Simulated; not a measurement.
# ThSi2 (P6/mmm): equation of state

Aim: energy against volume of ThSi2 in PBEsol, for its equilibrium volume and stiffness.

Program: an electronic-structure code. These are calculated values, not measurements. Logs are shortened: lines on timing, memory, paths and dates and some standing lists are left out, and cuts for length are marked.

**1. The structure**

The structure is hexagonal, space group P6/mmm (No. 191). Conventional cell: a = 3.985 Å, b = 3.985 Å, c = 4.220 Å, α = 90.00°, β = 90.00°, γ = 120.00°. Th (site symmetry 6/mmm) has 12 Si at 3.12 Å as nearest neighbours. Si (site symmetry -6m2) is surrounded by 3 Si at 2.30 Å.

**2. Equation of state, PBEsol**

Potentials or basis: all-electron LAPW, scalar-relativistic.

This step only gathers the single runs of the series.

Results:

```
Equilibrium volume                        : 19.89 Å³/atom
Bulk modulus at fixed shape and positions : 118 GPa
Pressure derivative of the bulk modulus   : 4.9
```

Energy against volume, from the lowest point:
```csv
volume (Å³/atom),energy (meV/atom)
18.572,36.44
18.959,17.23
19.345,5.34
19.732,0.00
20.119,0.47
20.506,6.13
```

Caveat: the cell was scaled at fixed shape and fractional positions, which overstates the stiffness of a crystal with free parameters, most of all of layers and chains.

Cost: the PBEsol equation of state behind this (3 atoms in its input) needed 16 s on 4 threads of AMD EPYC 9R45 (Zen 5). The host was shared, so the time is rough. The program was a development build.
